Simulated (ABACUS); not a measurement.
**LaN: single point with PBEsol**

LaN:

```xyz
4
Lattice="4.4585 0.0000 0.0000 0.0000 4.4585 0.0000 0.0000 0.0000 3.7561" Properties=species:S:1:pos:R:3 pbc="T T T"
La    0.0000    2.2292    2.7739
La    2.2292    0.0000    0.9822
N     0.0000    0.0000    0.0000
N     2.2292    2.2292    0.0000
```

The cell comes from a database or a generator and needn't be the stable form of this composition.

| Quantity | Value |
| --- | --- |
| Program | ABACUS 3.10.1 |
| Task | single point |
| Functional | PBEsol |
| Potentials or basis | PseudoDojo NC SR 0.4.1 PBEsol standard |
| Cutoff | 1510 eV |
| Density cutoff | 6041 eV |
| Basis | plane waves |
| k mesh | 6 × 6 × 7 |
| Occupations | fermi-dirac, width 0.05 eV |
| Spin | no spin polarisation |

- Pressure: -4.3 GPa
- Largest force: 0.167 eV/Å
- Band gap on the k mesh: 1.64 eV, indirect (least direct gap 1.91 eV)

Forces in eV/Å, atoms in the order of the input:
```
La   0.000  0.000  0.167
La   0.000  0.000 -0.167
N    0.000  0.000  0.000
N    0.000  0.000  0.000
```

Stress tensor (GPa, compression positive):
```
-4.78  0.00  0.00
 0.00 -4.78  0.00
 0.00  0.00 -3.45
```

Levels at points of the mesh, in eV from the valence-band top:
| k point | band 14 | band 15 | band 16 | band 17 | band 18 | band 19 |
| --- | --- | --- | --- | --- | --- | --- |
| (0.00, 0.00, 0.00) | -1.12 | -0.27 | -0.27 | 1.64 | 1.68 | 3.30 |
| (0.50, 0.00, 0.00) | -1.12 | -1.01 | -1.01 | 1.81 | 1.81 | 2.71 |
| (0.50, 0.50, 0.00) | -1.41 | -0.57 | -0.57 | 1.79 | 1.79 | 2.41 |

Wall time 53 s on 4 MPI ranks on Intel(R) Xeon(R) 6975P-C (Granite Rapids), with other jobs on the host, peak memory 0.48 GiB a rank.

Caveat: there are fewer bands than atomic start orbitals, so a level may be missed at k points of high symmetry; spin-orbit coupling is left out, which moves the levels of the heavy elements; an odd mesh through Γ misses points on the zone boundary, where band edges often lie.
